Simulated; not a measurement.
One atom moved along a line in MoN2

All numbers below come from DFT PBEsol, scalar-relativistic, plane waves, PAW. The runs took a 420 eV cutoff, a Γ-centred 12×12×18 mesh and Gaussian smearing (0.15 eV). No spin polarisation. Energies are free energies at this smearing, counted from the undisturbed cell; pressure is positive in compression.

The starting cell (relaxed at this level; with this scan's settings it stands at 0.1 GPa; it needn't be the usual structure):

```xyz
6
Lattice="4.2866 0.0000 0.0000 0.0000 4.2866 0.0000 0.0000 0.0000 2.7284" Properties=species:S:1:pos:R:3 pbc="T T T"
Mo    2.1433    2.1433    0.0000
Mo    0.0000    0.0000    0.0000
N     3.8035    1.6602    1.3642
N     0.4831    2.6264    1.3642
N     1.6602    0.4831    1.3642
N     2.6264    3.8035    1.3642
```

Atom 3 (N) is moved by x along the Cartesian unit vector (0.707, 0.707, 0.000); the cell and all other atoms stay fixed. The cell is metallic on the mesh throughout.

```
  x (Å)  ΔE (meV/cell)
-0.2000          609.3
-0.1200          239.3
 0.0000            0.0
 0.1600          653.7
```

Predict the force along x on the moved atoms (eV/Å) at each point.

```csv
x (Å),force along x on the moved atoms (eV/Å)
-0.2000,5.44
-0.1200,3.72
0.0000,-0.02
0.1600,-9.32
```

Cost: 4 runs of about 4.3 core-minutes in all, on Arm Neoverse V1 (shared hosts).